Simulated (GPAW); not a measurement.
# SrFeO3 (Pm-3m) in GPAW: settings compared

One crystal, SrFeO3, is run at these levels: PBE, PBEsol; tasks: relaxation of cell and atoms, single point.

All numbers are computed with GPAW 26.7.0; they aren't measurements. Logs are shortened: lines on timing, memory, paths and dates and some standing lists are left out, and cuts for length are marked. The log counts tension as positive stress, the text compression.

## (1) Starting point

Symmetry: Pm-3m, No. 221, cubic system. The conventional cell has a = 3.829 Å, b = 3.829 Å, c = 3.829 Å, α = 90.00°, β = 90.00°, γ = 90.00°. Around Sr (site symmetry m-3m) lie 12 O at 2.71 Å. Around Fe (site symmetry m-3m) lie 6 O at 1.91 Å. O (site symmetry 4/mmm) is surrounded by 2 Fe at 1.91 Å.

The cell is a database's computed one.

## (2) Relaxation of cell and atoms, PBE, collinear spin, ferromagnetic start, target pressure 10 GPa, at which the enthalpy is minimised

Input file run.py:

```python
from ase.filters import FrechetCellFilter
from ase.io import read, write
from ase.optimize import BFGS
from ase.units import GPa
from gpaw import GPAW, PW

atoms = read('POSCAR')
atoms.set_initial_magnetic_moments([0.0, 3.0, 0.0, 0.0, 0.0])

calc = GPAW(mode=PW(800),
            xc='PBE',
            kpts={'size': (5, 5, 5), 'gamma': True},
            occupations={'name': 'fermi-dirac', 'width': 0.05},
            nbands=33,
            convergence={'density': 1e-05, 'forces': 0.0001},
            maxiter=150,
            txt='gpaw.txt')
atoms.calc = calc
opt = BFGS(FrechetCellFilter(atoms, scalar_pressure=10 * GPa), trajectory='relax.traj', logfile='-')
done = opt.run(fmax=0.02, steps=60)
calc.write('gs.gpw')
write('result.traj', atoms)
print('Converged:', done)
print('Cell:', atoms.cell.cellpar().round(4))
print('Volume:', round(atoms.get_volume(), 4))
print(atoms.get_scaled_positions().round(5))
```

Input file POSCAR:

```
SrFeO3
1.0
    3.8288137933      0.0000000000      0.0000000000
    0.0000000000      3.8288137933      0.0000000000
    0.0000000000      0.0000000000      3.8288137933
Sr Fe O
1 1 3
Direct
    0.0000000000      0.0000000000      0.0000000000
    0.5000000000      0.5000000000      0.5000000000
    0.5000000000      0.5000000000      0.0000000000
    0.5000000000      0.0000000000      0.5000000000
    0.0000000000      0.5000000000      0.5000000000
```

Potentials or basis: GPAW PAW data sets (gpaw-data 1.2.1), pw.

Run with:

```sh
> OMP_NUM_THREADS=1 python run.py
```

gpaw.txt:

```text
__  _  _
 | _ |_)|_||  |
 |__||  | ||/\| - 26.7.0

Input parameters:
  mode=PW(ecut=800.0),
  convergence={'density': 1e-05, 'forces': 0.0001},
  kpts=MonkhorstPack(size=(5, 5, 5), gamma=True),
  maxiter=150,
  nbands=33,
  occupations=Occupations(name='fermi-dirac', width=0.05),
  xc=XC(name='PBE')

Diagonalizing LCAO Hamiltonian
Converting LCAO to pw mode
   .--------.
  /|        |
 * |        |
 | |        |
 |O|   Fe   |
 | .-O------.
 |/    O   /
 Sr-------*

Atoms  # Å, Bohr magnetons
|   | symbol |        x |        y |        z |    initial magnetic moments |
|---|--------|----------|----------|----------|-----------------------------|
| 0 |     Sr | 0.000000 | 0.000000 | 0.000000 | ( 0.0000,  0.0000,  0.0000) |
| 1 |     Fe | 1.914407 | 1.914407 | 1.914407 | ( 0.0000,  0.0000,  3.0000) |
| 2 |      O | 1.914407 | 1.914407 | 0.000000 | ( 0.0000,  0.0000,  0.0000) |
| 3 |      O | 1.914407 | 0.000000 | 1.914407 | ( 0.0000,  0.0000,  0.0000) |
| 4 |      O | 0.000000 | 1.914407 | 1.914407 | ( 0.0000,  0.0000,  0.0000) |

Unit cell  # Å
| periodic |        x |        y |        z |  lengths |    angles |
|----------|----------|----------|----------|----------|-----------|
|      yes | 3.828814 | 0.000000 | 0.000000 | 3.828814 | 90.000000 |
|      yes | 0.000000 | 3.828814 | 0.000000 | 3.828814 | 90.000000 |
|      yes | 0.000000 | 0.000000 | 3.828814 | 3.828814 | 90.000000 |

Number of symmetries: 48
Symmetry operations  # r_c * U_cc + t_c -> r_c
|    | kind |            matrix            |
|----|------|------------------------------|
|  0 |  E   |  1, 0, 0,  0, 1, 0,  0, 0, 1 |
|  1 |  σ   |  1, 0, 0,  0, 1, 0,  0, 0,-1 |
|  2 |  σ   |  1, 0, 0,  0, 0, 1,  0, 1, 0 |
|  3 |  C4  |  1, 0, 0,  0, 0, 1,  0,-1, 0 |
|  4 |  C4  |  1, 0, 0,  0, 0,-1,  0, 1, 0 |
|  5 |  σ   |  1, 0, 0,  0, 0,-1,  0,-1, 0 |
|  6 |  σ   |  1, 0, 0,  0,-1, 0,  0, 0, 1 |
|  7 |  C2  |  1, 0, 0,  0,-1, 0,  0, 0,-1 |
|  8 |  σ   |  0, 1, 0,  1, 0, 0,  0, 0, 1 |
|  9 |  C2  |  0, 1, 0,  1, 0, 0,  0, 0,-1 |
| 10 |  C3  |  0, 1, 0,  0, 0, 1,  1, 0, 0 |
| 11 |  S6  |  0, 1, 0,  0, 0, 1, -1, 0, 0 |
| 12 |  S6  |  0, 1, 0,  0, 0,-1,  1, 0, 0 |
| 13 |  C3  |  0, 1, 0,  0, 0,-1, -1, 0, 0 |
| 14 |  C4  |  0, 1, 0, -1, 0, 0,  0, 0, 1 |
| 15 |  S4  |  0, 1, 0, -1, 0, 0,  0, 0,-1 |
| 16 |  C3  |  0, 0, 1,  1, 0, 0,  0, 1, 0 |
| 17 |  S6  |  0, 0, 1,  1, 0, 0,  0,-1, 0 |
| 18 |  σ   |  0, 0, 1,  0, 1, 0,  1, 0, 0 |
| 19 |  C4  |  0, 0, 1,  0, 1, 0, -1, 0, 0 |
| 20 |  C2  |  0, 0, 1,  0,-1, 0,  1, 0, 0 |
| 21 |  S4  |  0, 0, 1,  0,-1, 0, -1, 0, 0 |
[... 256 lines left out ...]
Stress tensor  # eV/Ang^3
|         x |         y |         z |
|-----------|-----------|-----------|
| -0.014802 |  0.000000 |  0.000000 |
|  0.000000 | -0.014802 |  0.000000 |
|  0.000000 |  0.000000 | -0.014802 |

Forces  # eV/Ang
|        x |        y |        z |
|----------|----------|----------|
| -0.00000 | -0.00000 | -0.00000 |  # Sr   0
|  0.00000 |  0.00000 | -0.00000 |  # Fe   1
|  0.00000 |  0.00000 |  0.00000 |  # O    2
|  0.00000 |  0.00000 |  0.00000 |  # O    3
|  0.00000 |  0.00000 |  0.00000 |  # O    4

Interpolating wave functions to new cell
   .--------.
  /|        |
 * |        |
 |O|   Fe   |
 | |        |
 | .--O-----.
 |/    O   /
 Sr-------*

Atoms  # Å, Bohr magnetons
|   | symbol |         x |         y |         z |    initial magnetic moments |
|---|--------|-----------|-----------|-----------|-----------------------------|
| 0 |     Sr | -0.000000 | -0.000000 | -0.000000 | ( 0.0000,  0.0000,  0.0094) |
| 1 |     Fe |  1.911486 |  1.911486 |  1.911486 | ( 0.0000,  0.0000,  2.6160) |
| 2 |      O |  1.911486 |  1.911486 |  0.000000 | ( 0.0000,  0.0000,  0.0843) |
| 3 |      O |  1.911486 |  0.000000 |  1.911486 | ( 0.0000,  0.0000,  0.0843) |
| 4 |      O |  0.000000 |  1.911486 |  1.911486 | ( 0.0000,  0.0000,  0.0843) |

Unit cell  # Å
| periodic |        x |        y |        z |  lengths |    angles |
|----------|----------|----------|----------|----------|-----------|
|      yes | 3.822971 | 0.000000 | 0.000000 | 3.822971 | 90.000000 |
|      yes | 0.000000 | 3.822971 | 0.000000 | 3.822971 | 90.000000 |
|      yes | 0.000000 | 0.000000 | 3.822971 | 3.822971 | 90.000000 |

Number of symmetries: 48
Symmetry operations  # r_c * U_cc + t_c -> r_c
|    | kind |            matrix            |
|----|------|------------------------------|
|  0 |  E   |  1, 0, 0,  0, 1, 0,  0, 0, 1 |
|  1 |  σ   |  1, 0, 0,  0, 1, 0,  0, 0,-1 |
|  2 |  σ   |  1, 0, 0,  0, 0, 1,  0, 1, 0 |
|  3 |  C4  |  1, 0, 0,  0, 0, 1,  0,-1, 0 |
|  4 |  C4  |  1, 0, 0,  0, 0,-1,  0, 1, 0 |
|  5 |  σ   |  1, 0, 0,  0, 0,-1,  0,-1, 0 |
|  6 |  σ   |  1, 0, 0,  0,-1, 0,  0, 0, 1 |
|  7 |  C2  |  1, 0, 0,  0,-1, 0,  0, 0,-1 |
|  8 |  σ   |  0, 1, 0,  1, 0, 0,  0, 0, 1 |
|  9 |  C2  |  0, 1, 0,  1, 0, 0,  0, 0,-1 |
| 10 |  C3  |  0, 1, 0,  0, 0, 1,  1, 0, 0 |
| 11 |  S6  |  0, 1, 0,  0, 0, 1, -1, 0, 0 |
| 12 |  S6  |  0, 1, 0,  0, 0,-1,  1, 0, 0 |
| 13 |  C3  |  0, 1, 0,  0, 0,-1, -1, 0, 0 |
| 14 |  C4  |  0, 1, 0, -1, 0, 0,  0, 0, 1 |
| 15 |  S4  |  0, 1, 0, -1, 0, 0,  0, 0,-1 |
| 16 |  C3  |  0, 0, 1,  1, 0, 0,  0, 1, 0 |
| 17 |  S6  |  0, 0, 1,  1, 0, 0,  0,-1, 0 |
| 18 |  σ   |  0, 0, 1,  0, 1, 0,  1, 0, 0 |
| 19 |  C4  |  0, 0, 1,  0, 1, 0, -1, 0, 0 |
| 20 |  C2  |  0, 0, 1,  0,-1, 0,  1, 0, 0 |
| 21 |  S4  |  0, 0, 1,  0,-1, 0, -1, 0, 0 |
[... 253 lines left out ...]
Stress tensor  # eV/Ang^3
|         x |         y |         z |
|-----------|-----------|-----------|
| -0.019741 |  0.000000 |  0.000000 |
|  0.000000 | -0.019741 |  0.000000 |
|  0.000000 |  0.000000 | -0.019741 |

Forces  # eV/Ang
|        x |        y |        z |
|----------|----------|----------|
|  0.00000 |  0.00000 |  0.00000 |  # Sr   0
| -0.00000 | -0.00000 |  0.00000 |  # Fe   1
|  0.00000 |  0.00000 |  0.00000 |  # O    2
| -0.00000 |  0.00000 |  0.00000 |  # O    3
|  0.00000 | -0.00000 | -0.00000 |  # O    4

Interpolating wave functions to new cell

        O    Fe
            O
             O
       Sr

Atoms  # Å, Bohr magnetons
|   | symbol |         x |         y |         z |    initial magnetic moments |
|---|--------|-----------|-----------|-----------|-----------------------------|
| 0 |     Sr | -0.000000 |  0.000000 | -0.000000 | ( 0.0000,  0.0000,  0.0095) |
| 1 |     Fe |  1.887489 |  1.887489 |  1.887489 | ( 0.0000,  0.0000,  2.6112) |
| 2 |      O |  1.887489 |  1.887489 | -0.000000 | ( 0.0000,  0.0000,  0.0848) |
| 3 |      O |  1.887489 | -0.000000 |  1.887489 | ( 0.0000,  0.0000,  0.0848) |
| 4 |      O | -0.000000 |  1.887489 |  1.887489 | ( 0.0000,  0.0000,  0.0848) |

Unit cell  # Å
| periodic |         x |         y |         z |  lengths |    angles |
|----------|-----------|-----------|-----------|----------|-----------|
|      yes |  3.774978 | -0.000000 |  0.000000 | 3.774978 | 90.000000 |
|      yes | -0.000000 |  3.774978 | -0.000000 | 3.774978 | 90.000000 |
|      yes | -0.000000 | -0.000000 |  3.774978 | 3.774978 | 90.000000 |

Number of symmetries: 48
Symmetry operations  # r_c * U_cc + t_c -> r_c
|    | kind |            matrix            |
|----|------|------------------------------|
|  0 |  E   |  1, 0, 0,  0, 1, 0,  0, 0, 1 |
|  1 |  σ   |  1, 0, 0,  0, 1, 0,  0, 0,-1 |
|  2 |  σ   |  1, 0, 0,  0, 0, 1,  0, 1, 0 |
|  3 |  C4  |  1, 0, 0,  0, 0, 1,  0,-1, 0 |
|  4 |  C4  |  1, 0, 0,  0, 0,-1,  0, 1, 0 |
|  5 |  σ   |  1, 0, 0,  0, 0,-1,  0,-1, 0 |
|  6 |  σ   |  1, 0, 0,  0,-1, 0,  0, 0, 1 |
|  7 |  C2  |  1, 0, 0,  0,-1, 0,  0, 0,-1 |
|  8 |  σ   |  0, 1, 0,  1, 0, 0,  0, 0, 1 |
|  9 |  C2  |  0, 1, 0,  1, 0, 0,  0, 0,-1 |
| 10 |  C3  |  0, 1, 0,  0, 0, 1,  1, 0, 0 |
| 11 |  S6  |  0, 1, 0,  0, 0, 1, -1, 0, 0 |
| 12 |  S6  |  0, 1, 0,  0, 0,-1,  1, 0, 0 |
| 13 |  C3  |  0, 1, 0,  0, 0,-1, -1, 0, 0 |
| 14 |  C4  |  0, 1, 0, -1, 0, 0,  0, 0, 1 |
| 15 |  S4  |  0, 1, 0, -1, 0, 0,  0, 0,-1 |
| 16 |  C3  |  0, 0, 1,  1, 0, 0,  0, 1, 0 |
| 17 |  S6  |  0, 0, 1,  1, 0, 0,  0,-1, 0 |
| 18 |  σ   |  0, 0, 1,  0, 1, 0,  1, 0, 0 |
| 19 |  C4  |  0, 0, 1,  0, 1, 0, -1, 0, 0 |
| 20 |  C2  |  0, 0, 1,  0,-1, 0,  1, 0, 0 |
| 21 |  S4  |  0, 0, 1,  0,-1, 0, -1, 0, 0 |
[... 254 lines left out ...]
Stress tensor  # eV/Ang^3
|         x |         y |         z |
|-----------|-----------|-----------|
| -0.065564 |  0.000000 |  0.000000 |
|  0.000000 | -0.065564 |  0.000000 |
|  0.000000 |  0.000000 | -0.065564 |

Forces  # eV/Ang
|        x |        y |        z |
|----------|----------|----------|
|  0.00000 |  0.00000 |  0.00000 |  # Sr   0
|  0.00000 | -0.00000 |  0.00000 |  # Fe   1
| -0.00000 | -0.00000 |  0.00000 |  # O    2
|  0.00000 |  0.00000 | -0.00000 |  # O    3
|  0.00000 |  0.00000 |  0.00000 |  # O    4

Interpolating wave functions to new cell

        O    Fe
            O
             O
       Sr

Atoms  # Å, Bohr magnetons
|   | symbol |         x |        y |         z |    initial magnetic moments |
|---|--------|-----------|----------|-----------|-----------------------------|
| 0 |     Sr | -0.000000 | 0.000000 | -0.000000 | ( 0.0000,  0.0000,  0.0107) |
| 1 |     Fe |  1.889071 | 1.889071 |  1.889071 | ( 0.0000,  0.0000,  2.5820) |
| 2 |      O |  1.889071 | 1.889071 | -0.000000 | ( 0.0000,  0.0000,  0.0901) |
| 3 |      O |  1.889071 | 0.000000 |  1.889071 | ( 0.0000,  0.0000,  0.0901) |
| 4 |      O |  0.000000 | 1.889071 |  1.889071 | ( 0.0000,  0.0000,  0.0901) |

Unit cell  # Å
| periodic |         x |        y |         z |  lengths |    angles |
|----------|-----------|----------|-----------|----------|-----------|
|      yes |  3.778143 | 0.000000 | -0.000000 | 3.778143 | 90.000000 |
|      yes |  0.000000 | 3.778143 |  0.000000 | 3.778143 | 90.000000 |
|      yes | -0.000000 | 0.000000 |  3.778143 | 3.778143 | 90.000000 |

Number of symmetries: 48
Symmetry operations  # r_c * U_cc + t_c -> r_c
|    | kind |            matrix            |
|----|------|------------------------------|
|  0 |  E   |  1, 0, 0,  0, 1, 0,  0, 0, 1 |
|  1 |  σ   |  1, 0, 0,  0, 1, 0,  0, 0,-1 |
|  2 |  σ   |  1, 0, 0,  0, 0, 1,  0, 1, 0 |
|  3 |  C4  |  1, 0, 0,  0, 0, 1,  0,-1, 0 |
|  4 |  C4  |  1, 0, 0,  0, 0,-1,  0, 1, 0 |
|  5 |  σ   |  1, 0, 0,  0, 0,-1,  0,-1, 0 |
|  6 |  σ   |  1, 0, 0,  0,-1, 0,  0, 0, 1 |
|  7 |  C2  |  1, 0, 0,  0,-1, 0,  0, 0,-1 |
|  8 |  σ   |  0, 1, 0,  1, 0, 0,  0, 0, 1 |
|  9 |  C2  |  0, 1, 0,  1, 0, 0,  0, 0,-1 |
| 10 |  C3  |  0, 1, 0,  0, 0, 1,  1, 0, 0 |
| 11 |  S6  |  0, 1, 0,  0, 0, 1, -1, 0, 0 |
| 12 |  S6  |  0, 1, 0,  0, 0,-1,  1, 0, 0 |
| 13 |  C3  |  0, 1, 0,  0, 0,-1, -1, 0, 0 |
| 14 |  C4  |  0, 1, 0, -1, 0, 0,  0, 0, 1 |
| 15 |  S4  |  0, 1, 0, -1, 0, 0,  0, 0,-1 |
| 16 |  C3  |  0, 0, 1,  1, 0, 0,  0, 1, 0 |
| 17 |  S6  |  0, 0, 1,  1, 0, 0,  0,-1, 0 |
| 18 |  σ   |  0, 0, 1,  0, 1, 0,  1, 0, 0 |
| 19 |  C4  |  0, 0, 1,  0, 1, 0, -1, 0, 0 |
| 20 |  C2  |  0, 0, 1,  0,-1, 0,  1, 0, 0 |
| 21 |  S4  |  0, 0, 1,  0,-1, 0, -1, 0, 0 |
[... 249 lines left out ...]
No gap
No difference between direct/indirect transitions

Stress tensor  # eV/Ang^3
|         x |         y |         z |
|-----------|-----------|-----------|
| -0.062268 |  0.000000 |  0.000000 |
|  0.000000 | -0.062268 |  0.000000 |
|  0.000000 |  0.000000 | -0.062268 |

Forces  # eV/Ang
|        x |        y |       z |
|----------|----------|---------|
|  0.00000 |  0.00000 | 0.00000 |  # Sr   0
| -0.00000 |  0.00000 | 0.00000 |  # Fe   1
|  0.00000 | -0.00000 | 0.00000 |  # O    2
| -0.00000 |  0.00000 | 0.00000 |  # O    3
| -0.00000 | -0.00000 | 0.00000 |  # O    4

# Writing to gs.gpw (mode='')
```

Run time: 2 min. Hardware: 1 thread of Arm Neoverse V2, shared host; peak memory 0.28 GiB.

What came out:

* Free energy: -36.0547 eV
* Relaxed volume: 10.79 Å³/atom
* Relaxed cell: a = 3.778 Å, b = 3.778 Å, c = 3.778 Å, α = 90.00°, β = 90.00°, γ = 90.00°
* Space group after relaxing (to 0.05 Å): Pm-3m (No. 221)
* Energy change on relaxing (the enthalpy is what falls): +17.2 meV/atom
* Ionic steps: 4
* Pressure after relaxing: 10.0 GPa
* Band gap on the k mesh: none (metal or under the smearing width)
* Net moment: 3.09 μB per cell
* Site moments: Sr +0.01; Fe +2.58; O +0.09 μB

The path:
```
step  energy change (eV)  largest force (eV/Å)  pressure (GPa)  volume (Å³)
   1              0.0000                0.0000            2.37        56.13
   2              0.0049                0.0000            3.16        55.87
   3              0.0946                0.0000           10.50        53.80
   4              0.0858                0.0000            9.98        53.93
```

Final structure:
```xyz
5
Lattice="3.7781 0.0000 0.0000 0.0000 3.7781 0.0000 0.0000 0.0000 3.7781" Properties=species:S:1:pos:R:3 pbc="T T T"
Sr    0.0000    0.0000    0.0000
Fe    1.8891    1.8891    1.8891
O     1.8891    1.8891    0.0000
O     1.8891    0.0000    1.8891
O     0.0000    1.8891    1.8891
```

Caveat: each step starts from the last one's moments, so a moment once lost doesn't come back; the real-space grid changes only in steps as the cell moves; a cell with one magnetic atom can't hold antiferromagnetic order, which such compounds often take; semilocal functionals often make such compounds metallic where correlation or magnetic order opens a gap, which also shifts bond lengths.

(Continued in part 2 of 3.)
